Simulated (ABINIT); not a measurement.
# TiSe (P4/nmm) in ABINIT: reference runs

Aim: a first look at TiSe with PBEsol, on the cell as given and on a disturbed one.

Program: ABINIT 10.8.3 (patched build). These are calculated values, not measurements. Logs are shortened: lines on timing, memory, paths and dates and some standing lists are left out, and cuts for length are marked. The log counts tension as positive stress, the text compression.

### 1 Starting point

It takes space group P4/nmm (No. 129, tetragonal). Conventional cell: a = 4.178 Å, b = 4.178 Å, c = 5.984 Å, α = 90.00°, β = 90.00°, γ = 90.00°. Se (site symmetry 4mm) has 4 Ti at 2.53 Å as nearest neighbours. Around Ti (site symmetry -4m2) lie 4 Se at 2.53 Å.

The cell comes from a database or a generator and needn't be the stable form of this composition.

### 2 Single point, PBEsol

The input, run.abi:

```
pp_dirpath "./"
pseudos "Se.GGA_PBE-JTH.xml, Ti.GGA_PBE-JTH.xml"

acell 3*1.0
rprim
     7.8959503809     0.0000000000     0.0000000000
     0.0000000000     7.8959503809     0.0000000000
     0.0000000000     0.0000000000    11.3089204839
ntypat 2
znucl 34 22
natom 4
typat 1 1 2 2
xred
     0.0000000000     0.5000000000     0.7605560000
     0.5000000000     0.0000000000     0.2394440000
     0.0000000000     0.0000000000     0.0000000000
     0.5000000000     0.5000000000     0.0000000000

ecut 408.170794 eV
pawecutdg 30.0
pawxcdev 0

kptopt 1
ngkpt 7 7 5
nshiftk 1
shiftk 0.0 0.0 0.0

ixc -116133

nband 22
occopt 3
tsmear 0.00183747

nstep 100
tolvrs 1.0e-9

iomode 3
prtwf 0
prteig 0
prtebands 0
enunit 2
prtden 1
prtvha 1
prtvclmb 1
prtpot 1
```

Potentials or basis: JTH PAW PBE v2.0.

Launch:

```
$ abinit run.abi > log 2>&1
```

run.abo:

```text
.Version 10.8.3 of ABINIT
 Symmetries : space group P4/n m m (#129); Bravais tP (primitive tetrag.)
================================================================================
 Values of the parameters that define the memory need of the present run
     intxc =       0    ionmov =       0      iscf =      17    lmnmax =      18
     lnmax =       6     mgfft =      40  mpssoang =       3    mqgrid =    3001
     natom =       4  nloc_mem =       2    nspden =       1   nspinor =       1
    nsppol =       1      nsym =      16    n1xccc =       1    ntypat =       2
    occopt =       3   xclevel =       2
       mpw =        1976          nfft =       36000          nkpt =          30
 PAW method is used; the additional fine FFT grid is defined by:
   mgfftf=        60    nfftf =     96000
================================================================================
================================================================================

--------------------------------------------------------------------------------
------------- Echo of variables that govern the present computation ------------
--------------------------------------------------------------------------------
 -outvars: echo values of preprocessed input variables --------
            acell      1.0000000000E+00  1.0000000000E+00  1.0000000000E+00 Bohr
              amu      7.89600000E+01  4.78800000E+01
             ecut      1.50000000E+01 Hartree
           enunit           2
              ixc     -116133
         kptrlatt        7    0    0      0    7    0      0    0    5
          kptrlen      5.52716527E+01
            natom           4
            nband          22
            ngfft          30      30      40
          ngfftdg          40      40      60
             nkpt          30
            nstep         100
             nsym          16
           ntypat           2
           occopt           3
        pawecutdg      3.00000000E+01 Hartree
         pawxcdev           0
        prtebands           0
           prteig           0
           prtpot           1
         prtvclmb           1
           prtvha           1
            prtwf           0
            rprim      7.8959503809E+00  0.0000000000E+00  0.0000000000E+00
                       0.0000000000E+00  7.8959503809E+00  0.0000000000E+00
                       0.0000000000E+00  0.0000000000E+00  1.1308920484E+01
          spgroup         129
           tolvrs      1.00000000E-09
           tsmear      1.83747000E-03 Hartree
            typat      1  1  2  2
           useylm           1
           xangst      0.0000000000E+00  2.0891784986E+00  4.5514888161E+00
                       2.0891784986E+00  0.0000000000E+00  1.4329341798E+00
                       0.0000000000E+00  0.0000000000E+00  0.0000000000E+00
                       2.0891784986E+00  2.0891784986E+00  0.0000000000E+00
            xcart      0.0000000000E+00  3.9479751905E+00  8.6010673276E+00
                       3.9479751905E+00  0.0000000000E+00  2.7078531563E+00
                       0.0000000000E+00  0.0000000000E+00  0.0000000000E+00
                       3.9479751905E+00  3.9479751905E+00  0.0000000000E+00
             xred      0.0000000000E+00  5.0000000000E-01  7.6055600000E-01
                       5.0000000000E-01  0.0000000000E+00  2.3944400000E-01
                       0.0000000000E+00  0.0000000000E+00  0.0000000000E+00
                       5.0000000000E-01  5.0000000000E-01  0.0000000000E+00
            znucl       34.00000   22.00000

================================================================================

 chkinp: Checking input parameters for consistency.

================================================================================
== DATASET  1 ==================================================================

--- !DatasetInfo
iteration_state: {dtset: 1, }
dimensions: {natom: 4, nkpt: 30, mband: 22, nsppol: 1, nspinor: 1, nspden: 1, mpw: 1976, }
cutoff_energies: {ecut:  15.0, pawecutdg:  30.0, }
electrons: {nelect:   3.60000000E+01, charge:   0.00000000E+00, occopt:   3.00000000E+00, tsmear:   1.83747000E-03, }
meta: {optdriver: 0, ionmov: 0, optcell: 0, iscf: 17, paral_kgb: 0, }
...

 Real(R)+Recip(G) space primitive vectors, cartesian coordinates (Bohr,Bohr^-1):
 R(1)=  7.8959504  0.0000000  0.0000000  G(1)=  0.1266472  0.0000000  0.0000000
 R(2)=  0.0000000  7.8959504  0.0000000  G(2)=  0.0000000  0.1266472  0.0000000
 R(3)=  0.0000000  0.0000000 11.3089205  G(3)=  0.0000000  0.0000000  0.0884258
 Unit cell volume ucvol=  7.0506632E+02 bohr^3
 Angles (23,13,12)=  9.00000000E+01  9.00000000E+01  9.00000000E+01 degrees

 Coarse grid specifications (used for wave-functions):

[... 91 lines left out ...]
 Integrated electronic density in atomic spheres:
 ------------------------------------------------
 Atom  Sphere_radius  Integrated_density
    1        2.21132          4.01784123
    2        2.21132          4.01784123
    3        2.30803         10.20389089
    4        2.30803         10.20389089

================================================================================

 ----iterations are completed or convergence reached----

 Mean square residual over all n,k,spin=   85.312E-08; max=  17.912E-05
 reduced coordinates (array xred) for    4 atoms
       0.000000000000      0.500000000000      0.760556000000
       0.500000000000      0.000000000000      0.239444000000
       0.000000000000      0.000000000000      0.000000000000
       0.500000000000      0.500000000000      0.000000000000
 rms dE/dt=  2.7540E-02; max dE/dt=  6.7460E-02; dE/dt below (all hartree)
    1      -0.000000000000     -0.000000000000     -0.067459852117
    2       0.000000000000      0.000000000000      0.067459852117
    3       0.000000000000     -0.000000000000     -0.000000000000
    4      -0.000000000000      0.000000000000     -0.000000000000

 cartesian coordinates (angstrom) at end:
    1      0.00000000000000     2.08917849857925     4.55148881609566
    2      2.08917849857925     0.00000000000000     1.43293417983845
    3      0.00000000000000     0.00000000000000     0.00000000000000
    4      2.08917849857925     2.08917849857925     0.00000000000000

 cartesian forces (hartree/bohr) at end:
    1      0.00000000000000     0.00000000000000     0.00596518935763
    2     -0.00000000000000    -0.00000000000000    -0.00596518935763
    3     -0.00000000000000     0.00000000000000     0.00000000000000
    4      0.00000000000000    -0.00000000000000     0.00000000000000
 frms,max,avg= 2.4352784E-03 5.9651894E-03   0.000E+00  0.000E+00  0.000E+00 h/b

 cartesian forces (eV/Angstrom) at end:
    1      0.00000000000000     0.00000000000000     0.30674236986523
    2     -0.00000000000000    -0.00000000000000    -0.30674236986523
    3     -0.00000000000000     0.00000000000000     0.00000000000000
    4      0.00000000000000    -0.00000000000000     0.00000000000000
 frms,max,avg= 1.2522705E-01 3.0674237E-01   0.000E+00  0.000E+00  0.000E+00 e/A
 length scales=  1.000000000000  1.000000000000  1.000000000000 bohr
              =  0.529177210544  0.529177210544  0.529177210544 angstroms
 Fermi (or HOMO) energy (hartree) =   0.08992   Average Vxc (hartree)=  -0.33207
 Eigenvalues (hartree) for nkpt=  30  k points:
 kpt#   1, nband= 22, wtk=  0.00408, kpt=  0.0000  0.0000  0.0000 (reduced coord)
  -2.00279   -2.00014   -1.14232   -1.13914   -1.13636   -1.13636   -1.12575   -1.12575
  -0.42644   -0.40311   -0.09504   -0.05307   -0.05033   -0.05033   -0.03264   -0.03264
   0.04230    0.11600    0.11942    0.12880    0.13912    0.15499
      occupation numbers for kpt#   1
   2.00000    2.00000    2.00000    2.00000    2.00000    2.00000    2.00000    2.00000
   2.00000    2.00000    2.00000    2.00000    2.00000    2.00000    2.00000    2.00000
   2.00000    0.00000    0.00000    0.00000    0.00000    0.00000
 prteigrs : prtvol=0 or 1, do not print more k-points.

 Fermi (or HOMO) energy (eV) =   2.44695   Average Vxc (eV)=  -9.03609
 Eigenvalues (   eV  ) for nkpt=  30  k points:
 kpt#   1, nband= 22, wtk=  0.00408, kpt=  0.0000  0.0000  0.0000 (reduced coord)
 -54.49868  -54.42670  -31.08402  -30.99754  -30.92185  -30.92185  -30.63318  -30.63318
 -11.60401  -10.96926   -2.58620   -1.44398   -1.36949   -1.36949   -0.88812   -0.88812
   1.15115    3.15652    3.24953    3.50475    3.78555    4.21760
 prteigrs : prtvol=0 or 1, do not print more k-points.

--- !EnergyTerms
iteration_state     : {dtset: 1, }
comment             : Components of total free energy in Hartree
kinetic             :  2.23965207117542E+01
hartree             :  5.22229617870824E+01
xc                  : -1.89158163721425E+01
Ewald energy        : -6.95656568458903E+01
psp_core            :  5.78908942807785E+00
local_psp           : -1.34682668974216E+02
PAW spherical_terms :  6.28802267967105E+00
internal            : -1.36467547585663E+02
'-kT*entropy'       : -1.19261221068915E-03
total_energy        : -1.36468740197874E+02
total_energy_eV     : -3.71350360002679E+03
...

--- !EnergyTermsDC
iteration_state     : {dtset: 1, }
comment             : '"Double-counting" decomposition of free energy'
band_energy         : -2.36294215948751E+01
Ewald energy        : -6.95656568458903E+01
psp_core            :  5.78908942807785E+00
xc_dc               : -5.67518580004112E+01
PAW spherical_terms :  7.69029789082925E+00
internal            : -1.36467549122270E+02
'-kT*entropy'       : -1.19261221068915E-03
total_energy_dc     : -1.36468741734480E+02
total_energy_dc_eV  : -3.71350364183997E+03
...

--- !EnergyTermsWithPAWCore
iteration_state     : {dtset: 1, }
comment             : 'Components of total free energy, including PAW core contributions'
Total energy        : -6.56273728677622E+03
Total energy DC     : -6.56273728831283E+03
Total energy (eV)   : -1.78581179141369E+05
Total energy DC (eV): -1.78581179183182E+05
...

 Cartesian components of stress tensor (hartree/bohr^3)
  sigma(1 1)=  9.81871751E-05  sigma(3 2)=  0.00000000E+00
  sigma(2 2)=  9.81871751E-05  sigma(3 1)=  0.00000000E+00
  sigma(3 3)=  7.10474173E-05  sigma(2 1)=  0.00000000E+00

-Cartesian components of stress tensor (GPa)         [Pressure= -2.6226E+00 GPa]
- sigma(1 1)=  2.88876642E+00  sigma(3 2)=  0.00000000E+00
- sigma(2 2)=  2.88876642E+00  sigma(3 1)=  0.00000000E+00
- sigma(3 3)=  2.09028718E+00  sigma(2 1)=  0.00000000E+00

== END DATASET(S) ==============================================================
================================================================================

 -outvars: echo values of variables after computation  --------
            acell      1.0000000000E+00  1.0000000000E+00  1.0000000000E+00 Bohr
           etotal     -1.3646874173E+02
            fcart      1.5985123861E-30  1.5985123861E-30  5.9651893576E-03
                      -1.5985123861E-30 -1.5985123861E-30 -5.9651893576E-03
                      -6.3940495442E-30  7.1933057372E-30  6.6965407537E-30
                       6.3940495442E-30 -7.1933057372E-30  2.2321802512E-30
            rprim      7.8959503809E+00  0.0000000000E+00  0.0000000000E+00
                       0.0000000000E+00  7.8959503809E+00  0.0000000000E+00
                       0.0000000000E+00  0.0000000000E+00  1.1308920484E+01
           strten      9.8187175070E-05  9.8187175070E-05  7.1047417322E-05
                       0.0000000000E+00  0.0000000000E+00  0.0000000000E+00
           xangst      0.0000000000E+00  2.0891784986E+00  4.5514888161E+00
                       2.0891784986E+00  0.0000000000E+00  1.4329341798E+00
                       0.0000000000E+00  0.0000000000E+00  0.0000000000E+00
                       2.0891784986E+00  2.0891784986E+00  0.0000000000E+00
             xred      0.0000000000E+00  5.0000000000E-01  7.6055600000E-01
                       5.0000000000E-01  0.0000000000E+00  2.3944400000E-01
                       0.0000000000E+00  0.0000000000E+00  0.0000000000E+00
                       5.0000000000E-01  5.0000000000E-01  0.0000000000E+00
 Calculation completed.
```

It took 59 s on 1 thread of Arm Neoverse V2, shared host; peak memory 0.15 GiB.

What came out:

```yaml
Free_energy: -3713.5036 eV
Pressure: -2.6 GPa
Largest_force: 0.307 eV/Å
Band_gap_on_the_k_mesh: none (metal or under the smearing width)
Valence_electrons_inside_the_program's_atomic_spheres: Se 4.02; Ti 10.20
```

Forces in eV/Å, atoms in the order of the input:
```
Se   0.000  0.000  0.307
Se   0.000  0.000 -0.307
Ti   0.000  0.000  0.000
Ti   0.000  0.000  0.000
```

Stress tensor (GPa, compression positive):
```
-2.89  0.00  0.00
 0.00 -2.89  0.00
 0.00  0.00 -2.09
```

Levels at points of the mesh, in eV from the Fermi level:
```csv
k point,band 13,band 14,band 15,band 16,band 17,band 18,band 19,band 20,band 21,band 22
"(0.00, 0.00, 0.00)",-3.82,-3.82,-3.34,-3.34,-1.30,0.71,0.80,1.06,1.34,1.77
```

Caveat: the PAW data sets were made with another functional, which shifts forces and pressure a little; this functional lacks dispersion, which binds the layers, so the pressure and a relaxed spacing across them are unreliable.

### 3 Single point, PBEsol (atoms moved at random, drawn with an rms of 0.05 Å)

The input, run.abi:

```
# Pseudopotentials
pp_dirpath "./"
pseudos "Se.GGA_PBE-JTH.xml, Ti.GGA_PBE-JTH.xml"

# Structure
acell 4.178357 4.178357 5.984423 Angstrom
rprim
     1.0000000000     0.0000000000     0.0000000000
     0.0000000000     1.0000000000     0.0000000000
     0.0000000000     0.0000000000     1.0000000000
ntypat 2
znucl 34 22
natom 4
typat 1 1 2 2
xred
     0.0029870000     0.5039500000     0.7609760000
     0.4927440000    -0.0047480000     0.2369490000
    -0.0016240000    -0.0001860000     0.0038630000
     0.5008250000     0.5029850000     0.0057020000
chkprim 0
chksymtnons 0
tolsym 1.0e-6

# Plane-wave basis
ecut 408.170794 eV
pawecutdg 30.0
pawxcdev 0

# k points
kptopt 1
ngkpt 7 7 5
nshiftk 1
shiftk 0.0 0.0 0.0

# Exchange and correlation
ixc -116133

# Bands and occupations
nband 22
occopt 3
tsmear 0.00183747

# SCF cycle
nstep 100
tolvrs 1.0e-9

# Output
iomode 3
prtwf 0
prteig 0
prtebands 0
enunit 1
prtden 1
prtvha 1
prtvclmb 1
prtpot 1
```

Potentials or basis: JTH PAW PBE v2.0.

Launch:

```
$ abinit run.abi > log 2>&1
```

run.abo:

```text
.Version 10.8.3 of ABINIT
 Symmetries : space group P1 (#  1); Bravais aP (primitive triclinic)
================================================================================
 Values of the parameters that define the memory need of the present run
     intxc =       0    ionmov =       0      iscf =      17    lmnmax =      18
     lnmax =       6     mgfft =      40  mpssoang =       3    mqgrid =    3001
     natom =       4  nloc_mem =       2    nspden =       1   nspinor =       1
    nsppol =       1      nsym =       1    n1xccc =       1    ntypat =       2
    occopt =       3   xclevel =       2
       mpw =        1976          nfft =       36000          nkpt =         123
 PAW method is used; the additional fine FFT grid is defined by:
   mgfftf=        60    nfftf =     96000
================================================================================
================================================================================

[... 274 lines left out ...]
================================================================================

 -outvars: echo values of variables after computation  --------
            acell      7.8959503863E+00  7.8959503863E+00  1.1308920492E+01 Bohr
           etotal     -1.3646820297E+02
            fcart     -1.5661041938E-03 -2.4463474341E-03  9.8664738158E-03
                       4.2301642654E-03  5.5991396548E-03  1.5160623095E-03
                      -2.8105640423E-03  2.8694051239E-03 -4.8995200552E-03
                       1.4650397070E-04 -6.0221973447E-03 -6.4830160701E-03
           strten      9.2129124982E-05  7.9549030616E-05  5.8738922288E-05
                      -2.9798596963E-05 -2.1353035884E-05  7.6403867130E-07
           xangst      1.2480752359E-02  2.1056830102E+00  4.5540022768E+00
                       2.0588603416E+00 -1.9838839036E-02  1.4180030454E+00
                      -6.7856517680E-03 -7.7717440200E-04  2.3117826049E-02
                       2.0926256445E+00  2.1016508956E+00  3.4123179946E-02
             xred      2.9870000000E-03  5.0395000000E-01  7.6097600000E-01
                       4.9274400000E-01 -4.7480000000E-03  2.3694900000E-01
                      -1.6240000000E-03 -1.8600000000E-04  3.8630000000E-03
                       5.0082500000E-01  5.0298500000E-01  5.7020000000E-03
 Calculation completed.
```

It took 3.6 min on 1 thread of Arm Neoverse V2, shared host; peak memory 0.27 GiB.

Results:

| Property | Result |
| --- | --- |
| Free energy | -3713.4890 eV |
| Pressure | -2.3 GPa |
| Largest force | 0.529 eV/Å |
| Band gap on the k mesh | none (metal or under the smearing width) |
| Valence electrons inside the program's atomic spheres | Se 4.01, 4.04; Ti 10.21, 10.22 |

Forces in eV/Å, atoms in the order of the input:
```
Se  -0.081 -0.126  0.507
Se   0.218  0.288  0.078
Ti  -0.145  0.148 -0.252
Ti   0.008 -0.310 -0.333
```

Stress tensor (GPa, compression positive):
```
-2.71 -0.02  0.63
-0.02 -2.34  0.88
 0.63  0.88 -1.73
```

Caveat: the PAW data sets were made with another functional, which shifts forces and pressure a little.
